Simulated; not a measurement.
LaAlGe

The computed numbers are results of PBE, scalar-relativistic (no spin polarisation) in a plane-wave PAW code at 420 eV, 10×10×10 k-mesh, Gaussian smearing of 0.05 eV; PAW files: the program's generated set soft_2.

```
CELL_PARAMETERS angstrom
-2.18704 2.18704 7.42608
2.18704 -2.18704 7.42608
2.18704 2.18704 -7.42608
ATOMIC_POSITIONS crystal
La 0.74940 0.74940 0.00000
La 0.49940 0.99940 0.50000
Al 0.33289 0.33289 0.00000
Al 0.08289 0.58289 0.50000
Ge 0.16602 0.16602 0.00000
Ge 0.91602 0.41602 0.50000
```

The chain of runs began from a cell as deposited in COD, expanded in volume.

The cell has space group I4_1md (read at 0.01 Å). In it the stress is 0.00, 0.00, -0.01, 0.00, 0.00, 0.00 GPa and the largest force component 0.003 eV/Å. Each change below starts from this cell, without further relaxation. Stress is in GPa, positive in compression, in the order xx, yy, zz, yz, xz, xy; energies are counted from the cell above and are free energies with the smearing's entropy, which match forces and stress in a metal.

**Question.** What happens when atom 1 (La) is moved by 0.08 Å along x?

**Answer.** The energy changes by 17.4 meV per cell, and the force on it along the shift is -0.434 eV/Å (−F/u = 5.43 eV/Å²). Stress: 0.05, 0.09, 0.05, 0.00, 0.22, 0.00.
```
atom  Fx (eV/Å)     Fy      Fz
 La1     -0.434  0.000  -0.007
 La2      0.055  0.000   0.006
 Al3      0.134  0.000   0.009
 Al4     -0.004  0.000   0.000
 Ge5      0.154  0.000  -0.013
 Ge6      0.095  0.000   0.005
```
In a harmonic crystal the energy would rise by −½F·u = ½ × 5.43 × 0.08² eV = 17.4 meV, which matches.

**Question.** What happens when atom 6 (Ge) is moved by 0.08 Å along z?

**Answer.** The energy changes by 33.1 meV per cell, and the force on it along the shift is -0.853 eV/Å (−F/u = 10.67 eV/Å²). Stress: 0.04, -0.58, 0.91, 0.00, 0.00, 0.00.
```tsv
atom	Fx (eV/Å)	Fy	Fz
La1	0.000	0.000	0.105
La2	0.000	0.000	0.070
Al3	0.000	0.000	0.167
Al4	0.000	0.000	0.484
Ge5	0.000	0.000	0.028
Ge6	0.000	0.000	-0.853
```
In a harmonic crystal the energy would rise by −½F·u = ½ × 10.67 × 0.08² eV = 34.1 meV, which matches.

**Question.** A single strain component, atoms carried along, gave the stress 0.46, 1.17, 0.40, 0.00, 0.00, 0.00. Which component, and about how large?

**Answer.** An engineering strain of -1 % in yy; the energy changes by 5.1 meV per cell.

**Question.** What stress follows from an engineering strain of 3 % in zz, atoms carried along?

**Answer.** -1.14, -1.14, -4.32, 0.00, 0.00, 0.00 GPa; the energy changes by 61.2 meV per cell.
```tsv
atom	Fx (eV/Å)	Fy	Fz
La1	0.000	0.000	-0.068
La2	0.000	0.000	-0.068
Al3	0.000	0.000	-0.116
Al4	0.000	0.000	-0.116
Ge5	0.000	0.000	0.184
Ge6	0.000	0.000	0.184
```
The change of the stress over the strain gives a clamped-atom stiffness of about 144 GPa for this component, a secant value that lies under the elastic constant in tension and over it in compression, by several per cent for each per cent of strain.
In a harmonic crystal the energy would rise by V(½Cε² − σ₀ε), with σ₀ the stress of the unstrained cell, = 57.6 meV, close to the run's value; the rest has the sign of the anharmonic part, which a secant stiffness overstates.

**Question.** All atoms and the cell are disturbed at random:
```
CELL_PARAMETERS angstrom
-2.31774 2.15236 7.39463
2.07672 -2.22922 7.34628
2.30238 2.21386 -7.41726
ATOMIC_POSITIONS crystal
La 0.73933 0.74586 0.97892
La 0.50689 0.98909 0.50189
Al 0.32948 0.32767 0.99368
Al 0.09035 0.56618 0.49299
Ge 0.17608 0.20010 0.04786
Ge 0.90446 0.41770 0.48466
```
Give the energy change, the stress and the forces.

**Answer.** 286.0 meV per cell; stress 1.84, 0.52, 2.46, 0.92, 0.63, 0.67 GPa.
```tsv
atom	Fx (eV/Å)	Fy	Fz
La1	0.304	0.472	-0.222
La2	0.114	-0.317	0.267
Al3	-0.125	-0.453	-0.013
Al4	1.513	-0.031	0.163
Ge5	-1.795	-0.194	0.351
Ge6	-0.011	0.523	-0.546
```

**Question.** All atoms and the cell are disturbed at random:
```xyz
6
Lattice="-2.2723 2.2587 7.3224 2.1866 -2.2127 7.2836 2.2208 2.1612 -7.3088" Properties=species:S:1:pos:R:3 pbc="T T T"
La   -0.0704   -0.0139   11.1800
La   -0.0716    2.1410   -0.0897
Al   -0.1673    0.0425    4.8271
Al    2.1523   -0.0080    0.9567
Ge    0.1484   -0.0041    2.4008
Ge    0.0113    2.3171    6.2369
```
Give the energy change, the stress and the forces.

**Answer.** 1491.0 meV per cell; stress 0.74, -0.17, 13.16, -0.76, -0.77, 1.67 GPa.
| atom | Fx (eV/Å) | Fy | Fz |
| --- | --- | --- | --- |
| La1 | -0.106 | 0.325 | -1.250 |
| La2 | 0.437 | 0.688 | 0.777 |
| Al3 | 0.224 | -0.001 | 0.362 |
| Al4 | 0.396 | -0.401 | 6.559 |
| Ge5 | -0.986 | -0.131 | -0.337 |
| Ge6 | 0.036 | -0.480 | -6.111 |

Spin–orbit coupling, which matters for such heavy elements, is left out.

Run times: 7 timed runs behind this (PBE single point; inputs of 6 atoms) took 13 to 89 s of wall time each (median 44 s), on 4 threads of AMD EPYC 7R43 (Zen 3). Launch command: `dft run input.yaml --threads 4 --pin off --max-ram 8192MiB --backend cpu --events-out ev --progress --plain --runs-dir out`. The hosts were shared, and the program was a development build.
